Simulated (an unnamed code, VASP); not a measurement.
# In2Se3: VASP beside the unnamed code

```
CELL_PARAMETERS angstrom
3.94524 0.00094 -0.00162
1.97184 3.41716 -0.00321
0.01229 0.02126 9.61440
ATOMIC_POSITIONS crystal
In 0.33336 0.33431 0.80767
In 0.66664 0.66569 0.19233
Se 0.00000 0.00000 0.00000
Se 0.33331 0.33176 0.33160
Se 0.66669 0.66824 0.66840
```

Alike in both runs: functional PBEsol; k mesh 10 × 10 × 4; occupations gaussian, width 0.01 eV; no spin polarisation.

The unnamed code relaxed the structure, and its values are those at the end. VASP's run is a single point on that final structure, the one shown.

```csv
,VASP,unnamed code
version,VASP 6.6.1,unnamed code
potentials or method,"VASP PAW PBE potentials, release 64 (In_d, Se)","scalar-relativistic, plane waves, PAW"
plane-wave cutoff (eV),520,420
valence electrons in the cell,44,74
```

```tsv
	VASP	unnamed code	unnamed code less VASP
pressure (GPa)	0.1	0.0	-0.10
rms of the force components (eV/Å)	0.008	0.002	-0.0063
```

The two sets of potentials don't hold the same shells in valence.

Caveats: the PAW data sets were made with another functional, which shifts forces and pressure a little (VASP).

How long it took:

|  | VASP | unnamed code |
| --- | --- | --- |
| wall time | not given | 294 s |
| run on | 1 core | 4 threads |
| processor | Intel Xeon Platinum 8488C (Sapphire Rapids) | Intel Xeon at 2.5 GHz (Skylake/Cascade Lake) |
| launch command | `mpirun -np 1 vasp_std > vasp.out` | `dft run input.yaml --threads 4 --pin off --max-ram 12288MiB --backend cpu --events-out ev --progress --plain --runs-dir out` |

Each time is that of a single run on a shared host, so it is rough. The unnamed code's time covers its whole relaxation, of 8 steps. The unnamed code was a development build. These times show the scale of the cost.
